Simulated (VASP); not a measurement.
# CsH (Fm-3m) in VASP: a series of runs, part 2 of 2

VASP 6.6.1. The steps go on from the part before.

### Step 3. Electric field gradients, LDA

File INCAR:

```
SYSTEM = CsH
PREC = Accurate
ENCUT = 520
EDIFF = 1E-8
ISMEAR = -1
SIGMA = 0.02
LREAL = .FALSE.
LASPH = .TRUE.
NELM = 60
ALGO = Normal
ISIF = 2
LWAVE = .FALSE.
LCHARG = .FALSE.
LEFG = .TRUE.
NBANDS = 12
```

File KPOINTS:

```
regular mesh
0
G
  7 7 7
  0 0 0
```

File POSCAR:

```
CsH
1.0
    0.0000000000      3.1912544200      3.1912544200
    3.1912544200      0.0000000000      3.1912544200
    3.1912544200      3.1912544200      0.0000000000
Cs H
1 1
Direct
    0.0000000000      0.0000000000      0.0000000000
    0.5000000000      0.5000000000      0.5000000000
```

Potentials or basis: VASP PAW LDA potentials, release 64 (Cs_sv, H).

Run with:

```console
$ cat potpaw_LDA.64/Cs_sv/POTCAR potpaw_LDA.64/H/POTCAR > POTCAR
$ mpirun -np 1 vasp_std > vasp.out
```

OUTCAR:

```text
SYSTEM = CsH
   PREC = Accurate
   ENCUT = 520
   EDIFF = 1E-8
   ISMEAR = -1
   LREAL = .FALSE.
   LASPH = .TRUE.
   NELM = 60
   ISIF = 2

 ion  position               nearest neighbor table
   1  0.000  0.000  0.000-
   2  0.500  0.500  0.500-

  LATTYP: Found a face centered cubic cell.
 ALAT       =     6.3825088400

  Lattice vectors:

 A1 = (   0.0000000000,   3.1912544200,   3.1912544200)
 A2 = (   3.1912544200,   0.0000000000,   3.1912544200)
 A3 = (   3.1912544200,   3.1912544200,   0.0000000000)

Analysis of symmetry for initial positions (statically):
=====================================================================
 Subroutine PRICEL returns:
 Original cell was already a primitive cell.

 Routine SETGRP: Setting up the symmetry group for a
 face centered cubic supercell.

 Subroutine GETGRP returns: Found 48 space group operations
 (whereof 48 operations were pure point group operations)
 out of a pool of 48 trial point group operations.

The static configuration has the point symmetry O_h .

Analysis of symmetry for dynamics (positions and initial velocities):
=====================================================================
 Subroutine PRICEL returns:
 Original cell was already a primitive cell.

 Routine SETGRP: Setting up the symmetry group for a
 face centered cubic supercell.

 Subroutine GETGRP returns: Found 48 space group operations
 (whereof 48 operations were pure point group operations)
 out of a pool of 48 trial point group operations.

The dynamic configuration has the point symmetry O_h .

 Subroutine INISYM returns: Found 48 space group operations
 (whereof 48 operations are pure point group operations),
 and found     1 'primitive' translations

----------------------------------------------------------------------------------------

                                     Primitive cell

  volume of cell :      65.0001

  direct lattice vectors                    reciprocal lattice vectors
     0.000000000  3.191254420  3.191254420    -0.156678201  0.156678201  0.156678201
     3.191254420  0.000000000  3.191254420     0.156678201 -0.156678201  0.156678201
     3.191254420  3.191254420  0.000000000     0.156678201  0.156678201 -0.156678201

  length of vectors
     4.513115282  4.513115282  4.513115282     0.271374604  0.271374604  0.271374604

  position of ions in fractional coordinates (direct lattice)
     0.000000000  0.000000000  0.000000000
     0.500000000  0.500000000  0.500000000

  ion indices of the primitive-cell ions
   primitive index   ion index
                 1           1
                 2           2

----------------------------------------------------------------------------------------

 KPOINTS: regular mesh

Automatic generation of k-mesh.
 Grid dimensions read from file:
 generate k-points for:    7    7    7

 Generating k-lattice:

  Cartesian coordinates                     Fractional coordinates (reciprocal lattice)
[... 75 lines left out ...]
     AMIX_MAG =   1.60;   BMIX_MAG =  1.00
  volume/ion in A,a.u.               =      32.50       219.32
  Fermi-wavevector in a.u.,A,eV,Ry     =   0.877210  1.657686 10.469639  0.769497
  Thomas-Fermi vector in A             =   1.997127
   LORBIT       =      0    0 simple, 1 ext, 2 COOP (PROOUT), +10 PAW based schemes
   GGA     = CA    functional components
   LHFCALC =     F    Hartree Fock is set to
   AEXX    =    0.0000 exact exchange contribution
   IVDW    =     0    specifies the selected vdW correction
   LEPSILON=     F    determine dielectric tensor
   LRPA    =     F    only Hartree local field effects (RPA)
 non-spin polarized calculation
  energy-cutoff  :      520.00
  volume of cell :       65.00
 maximum number of plane-waves:      1807
 NGX is ok and might be reduce to    36
   NGX = 17   NGY = 17   NGZ = 17

 number of electron      10.0000000 magnetization

 number of electron       9.9999999 magnetization

 Free energy of the ion-electron system (eV)
  ---------------------------------------------------
  ext. energy  EPLUGINS =         0.00000000
  ---------------------------------------------------
  free energy    TOTEN  =        -4.89030866 eV

  energy without entropy =       -4.89030866  energy(sigma->0) =       -4.89030866

 E-fermi :   0.3948     XC(G=0):  -7.5189

 val. band max:       -0.1083143919   @ k =   0.4286   0.0000   0.0000
 cond. band min:       2.1166540459   @ k =   0.4286   0.0000   0.0000
 fundamental gap:      2.2249684378
 Fermi energy:         0.3948184030

 k-point     1 :       0.0000    0.0000    0.0000
  band No.  band energies     occupation
      1     -21.4297      2.00000
      2      -7.8802      2.00000
      3      -7.8802      2.00000
      4      -7.8802      2.00000
      5      -1.8467      2.00000
      6       4.9995      0.00000
      7       4.9995      0.00000
      8       4.9995      0.00000
      9       5.6683      0.00000
     10       6.8057      0.00000
     11       6.8057      0.00000
     12       8.5267      0.00000
[... 271 lines left out ...]
 k-point    20 :      -0.2857    0.4286    0.1429
  band No.  band energies     occupation
      1     -21.3270      2.00000
      2      -8.4328      2.00000
      3      -8.4059      2.00000
      4      -8.1454      2.00000
      5      -0.7019      2.00000
      6       3.4778      0.00000
      7       4.1624      0.00000
      8       5.2983      0.00000
      9       7.5630      0.00000
     10       8.0090      0.00000
     11       8.5128      0.00000
     12       9.6756      0.00000

------------------------ aborting loop because EDIFF is reached ----------------------------------------

  FORCE on cell =-STRESS in cart. coord.  units (eV):
  Direction    XX          YY          ZZ          XY          YZ          ZX
  --------------------------------------------------------------------------------------
  -------------------------------------------------------------------------------------
  Total       -0.5103924     -0.5103924     -0.5103924     -0.0000000      0.0000000      0.0000000
  in kB      -12.5805742    -12.5805742    -12.5805742     -0.0000000      0.0000000      0.0000000
  external PRESSURE =     -12.5805742 kB  Pullay stress =       0.0000000 kB

 VOLUME and BASIS-vectors are now :
 -----------------------------------------------------------------------------
  energy-cutoff  :      520.00
  volume of cell :       65.00
      direct lattice vectors                 reciprocal lattice vectors
     0.000000000  3.191254420  3.191254420    -0.156678201  0.156678201  0.156678201
     3.191254420  0.000000000  3.191254420     0.156678201 -0.156678201  0.156678201
     3.191254420  3.191254420  0.000000000     0.156678201  0.156678201 -0.156678201

 POSITION                                       TOTAL-FORCE (eV/Angst)
 -----------------------------------------------------------------------------------
      0.00000      0.00000      0.00000        -0.000000      0.000000     -0.000000
      3.19125      3.19125      3.19125         0.000000     -0.000000      0.000000
 -----------------------------------------------------------------------------------
    total drift:                               -0.000000      0.000000      0.000000

  FREE ENERGIE OF THE ION-ELECTRON SYSTEM (eV)
  ---------------------------------------------------
  free  energy   TOTEN  =        -4.8903086575 eV

  energy  without entropy=       -4.8903086575  energy(sigma->0) =       -4.89030866

 Electric field gradients (V/A^2)
---------------------------------------------------------------------
 ion       V_xx      V_yy      V_zz      V_xy      V_xz      V_yz
---------------------------------------------------------------------
   1       0.000    -0.000    -0.000     0.000     0.000     0.000
   2       0.000    -0.000    -0.000     0.001     0.001     0.001
---------------------------------------------------------------------

 Electric field gradients after diagonalization (V/A^2)
 (convention: |V_zz| > |V_xx| > |V_yy|)
----------------------------------------------------------------------
 ion       V_xx      V_yy      V_zz     asymmetry (V_yy - V_xx)/ V_zz
----------------------------------------------------------------------
   1      -0.000    -0.000     0.000       0.000
   2      -0.001    -0.001     0.001       0.000
----------------------------------------------------------------------

           NMR quadrupolar parameters

 Cq : quadrupolar parameter    Cq=e*Q*V_zz/h
 eta: asymmetry parameters     (V_yy - V_xx)/ V_zz
 Q  : nuclear electric quadrupole moment in mb (millibarn)
----------------------------------------------------------------------
 ion       Cq(MHz)       eta       Q (mb)
----------------------------------------------------------------------
   1       0.000       0.000       1.000
   2       0.000       0.000       1.000
----------------------------------------------------------------------
```

Wall time 14 s (1 thread of Intel Xeon Platinum 8488C (Sapphire Rapids), shared host); peak memory 0.17 GiB.

Results:

| Quantity | Value |
| --- | --- |
| Free energy | -4.8903 eV |
| Pressure | -1.3 GPa |
| Band gap on the k mesh | 2.22 eV, direct |

Electric field gradients, principal values (V/Å²):
| atom | Vxx | Vyy | Vzz |
| --- | --- | --- | --- |
| 1 Cs | 0.000 | 0.000 | 0.000 |
| 2 H | -0.001 | -0.001 | 0.001 |

Caveat: spin-orbit coupling is left out, which moves the levels of the heavy elements; an odd mesh through Γ misses points on the zone boundary, where band edges often lie.
